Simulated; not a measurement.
**InSb: a relaxation**

Aim: a sound relaxation of InSb. The structure is shown as the input types it.

Method: DFT, r2SCAN, PAW with the program's default frozen-core files, scalar-relativistic; relaxation of cell and atoms.

**What is known from experiment.**

InSb, zinc-blende phase: phonons, dielectric constant, electron masses and a core level

Raman scattering from bulk crystals puts the zone-centre TO mode at 180 cm⁻¹ [1] and, at room temperature in (110) backscattering, at 179.6 cm⁻¹ [2]. The LO mode lies at 190.0 cm⁻¹ in (001) backscattering [2]. A buffer layer beneath an α-Sn film gives 187 cm⁻¹ for LO [3], but this is a weak shoulder on the α-Sn peak, so the bulk line is the better reference. Thermal expansion and anharmonicity leave the room-temperature frequencies a few cm⁻¹ below those of a static harmonic lattice.

THz reflectivity of a nominally undoped bulk crystal, fitted with a Drude–Lorentz model, gives TO at 5.3 THz, LO at 5.7 THz and ε∞ = 15.8 [6]. The fitted phonon damping of 0.6 THz exceeds the LO–TO splitting [6], so the Raman lines are a sharper test of the splitting.

THz-pump, THz-probe absorption in nominally undoped InSb shows a peak at 1.2 THz after intense THz excitation, seen at 80 K [4]; a later paper describes the same feature [5] and should not be counted as independent confirmation. It is tentatively assigned to a two-phonon difference process, LO minus LA at the zone boundary [4, 5], and is not a single-phonon frequency.

Cyclotron resonance gives a band-edge electron mass of 0.013 mₑ in earlier microwave work quoted in [8]. Photoexcited electrons in a 6.5 μm layer on GaAs give about 0.0149 mₑ at 4 K, which the authors find consistent with the earlier result within experimental error [8]. In a doped 30 nm quantum well the mass is 0.025 mₑ at 4.2 K [7].

Magnetotransport in another doped 30 nm well gives 0.022 ± 0.002 mₑ [9]. Confinement and the strongly nonparabolic conduction band raise both well masses above the bulk band-edge value.

X-ray photoemission places the In 3d level (presumably the 3d5/2 component) of an InSb(100) substrate under an oxide film at 444.0 eV [10].

Sources

[1] "Mapping of Electronic Band Gap along the Axis of Single InAs/InSbxAs1-x Heterostructured Nanowire" (2016, arXiv:1607.06570)
[2] "Raman study of lattice vibrations in type II superlattice InAs/InAs1-xSbx" (2017, arXiv:1704.04770)
[3] "Controlling structural phases of Sn through lattice engineering" (2024, arXiv:2407.17609)
[4] "Impact ionization in InSb probed by THz-pump THz-probe spectroscopy" (2008, arXiv:0812.4754)
[5] "THz-pump -- THz-probe spectroscopy of semiconductors at high field strengths" (2009, arXiv:0904.2516)
[6] "2D THz spectroscopic investigation of ballistic conduction-band electron dynamics in InSb" (2019, arXiv:1901.00691)
[7] "Cyclotron-resonance-assisted photon drag effect in InSb/InAlSb quantum wells excited by terahertz radiation" (2013, arXiv:1312.0726)
[8] "Hot electron cooling in InSb probed by ultrafast time-resolved terahertz cyclotron resonance" (2021, arXiv:2109.05241)
[9] "Ballistic superconductivity and tunable π–junctions in InSb quantum wells" (2019, doi:10.1038/s41467-019-11742-4)
[10] "Electrical properties and thermal stability in stack structure of HfO2/Al2O3/InSb by atomic layer deposition" (2017, doi:10.1038/s41598-017-09623-1)

This is context; the session makes no direct comparison.

**1. Starting point**

The structure is cubic, space group F-43m (No. 216). Conventional cell: a = 6.478 Å, b = 6.478 Å, c = 6.478 Å, α = 90.00°, β = 90.00°, γ = 90.00°. Around In (site symmetry -43m) lie 4 Sb at 2.81 Å. Sb (site symmetry -43m) is surrounded by 4 In at 2.81 Å.

Structure file:

```cif
data_structure
_symmetry_space_group_name_H-M 'F-43m'
_symmetry_Int_Tables_number 216
_cell_length_a 6.4782
_cell_length_b 6.4782
_cell_length_c 6.4782
_cell_angle_alpha 90.000
_cell_angle_beta 90.000
_cell_angle_gamma 90.000
_cell_volume 271.87
loop_
_atom_site_label
_atom_site_type_symbol
_atom_site_symmetry_multiplicity
_atom_site_Wyckoff_symbol
_atom_site_fract_x
_atom_site_fract_y
_atom_site_fract_z
_atom_site_occupancy
In1 In 4 a 0.00000 0.00000 0.00000 1
Sb1 Sb 4 c 0.25000 0.25000 0.25000 1
```

**2. Input and run**

Input file input.yaml:

```yaml
crystal:
  lattice:
    - [0.0, 3.2391, 3.2391]
    - [3.2391, 0.0, 3.2391]
    - [3.2391, 3.2391, 0.0]
  atoms:
    - { symbol: In, position: [0.0, 0.0, 0.0] }
    - { symbol: Sb, position: [0.75, 0.75, 0.75] }
kpoints:
  mp_grid: { grid: [1, 1, 1] }
scf:
  occupations: { method: fermi_dirac, width: 0.1 }
  max_iter: 80
hamiltonian:
  xc: r2scan
  pseudopotentials: { kind: paw }
relax:
  f_tol: 0.002
  max_steps: 80
  cell: {}
output:
  forces: true
  stress: true
  write_density: true
  write_potential: true
  elf: true
  volumetric_format: npy
```

The run is started by

```console
$ dft run input.yaml --threads 1 --pin off --max-ram 3072MiB --backend cpu --events-out ev --progress --plain --runs-dir out
```

Q: Will this input give a usable result? If not, why, and what should change?

The program finished normally, with warnings (xc potential rough in thin density). Its log warns: «The output density's exchange-correlation potential varies sharply where the density is thin. Do not read a vacuum level from v_tot or v_xc ...»

Look at the input: kpoints.mp_grid.grid is [1, 1, 1]. One k-point can't sample the Brillouin zone of so small a cell.

The test: set kpoints.mp_grid.grid to [10, 10, 10].

Of two timed runs behind this (inputs of 2 atoms), the shorter took 61 s of wall time and the longer 64 s, on one thread of Arm Neoverse V1. Of these: r2SCAN relaxation, 64 s. The hosts were shared with other jobs. The program was a development build.
